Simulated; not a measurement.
YB2: the change of pressure with volume scale

All results are calculated. Periodic Kohn-Sham DFT of a crystal at fixed atoms, scaled to volume_scale times the given cell; pressure positive in compression, energy less spherical unpolarised free atoms, largest_vzz the field gradient of largest size among the nuclei.

The cell before it is scaled or strained (space group P6/mmm, No. 191):
```
CELL_PARAMETERS angstrom
3.30420 0.00000 0.00000
-1.65210 2.86150 0.00000
0.00000 0.00000 3.84650
ATOMIC_POSITIONS crystal
Y 0.00000 0.00000 0.00000
B 0.33333 0.66667 0.50000
B 0.66667 0.33333 0.50000
```

Settings of every row: method all-electron PAW; functional PBEsol; relativity scalar; k mesh 11x11x9; filling fermi-dirac; smearing width 0.03 eV; nucleus gaussian.

Atom start moment: 0 on all atoms.

Limits: no gap: field gradients move with the k mesh.

```csv
row,volume scale,V (Å³/atom),pressure (GPa),largest V_zz (1e21 V/m^2)
1,0.94,11.395,6.957,0.644
2,0.98,11.88,-0.736,0.865
3,1,12.123,-4.046,0.961
4,1.01,12.244,?,?
5,1.04,12.608,-9.76,1.127
```

Question: what pressure should row 4 give?

Worked fit of pressure. Take u = (V_r/V)^(2/3) − 1 with V_r = 12.002 Å³ an atom, which is twice the finite (Eulerian) strain; such expansions in the strain, on which the Birch-Murnaghan equation of state is built, carry the rest volume and the bulk modulus. The shown rows have u = 0.0352, 0.00683, -0.00667, -0.03231. Least squares give pressure = −2.438 + 245.867 × u + 596.82 × u² GPa; a straight line predicts inner rows, each left out in turn, worse (root mean square 0.45 against 0.011 GPa). The rows lie off it by 0.001, -0.005, 0.005, -0.001 (root mean square 0.0036 GPa). The pressure vanishes at u = 0.0097, or V = 11.83 Å³ an atom, and there the bulk modulus at fixed shape and fractions is B = −V dP/dV = (2/3)(1 + u) dP/du = 173 GPa. Letting shape and atoms relax would as a rule lower it, by much in layered, chain or molecular crystals. The withheld row has u = -0.01322, so the fit gives −2.438 + 245.867 × (-0.01322) + 596.82 × (-0.01322)² = -5.584 GPa.

The calculation gave -5.583 GPa. The fit lies 0.001 GPa (0.006 % of the column's range) below it, one unit of the last digit.

The other values of row 4: largest V_zz 1.005 1e21 V/m^2.

Cost: 5 timed runs behind this (inputs of 3 atoms) took 8 to 12 s of wall time each (median 8.2 s), on one thread of Arm Neoverse V1. Launch command: `dft run input.yaml --threads 1 --pin off --max-ram 4096MiB --backend cpu --events-out ev --progress --plain --runs-dir out`. The hosts were shared, and the program was a development build.
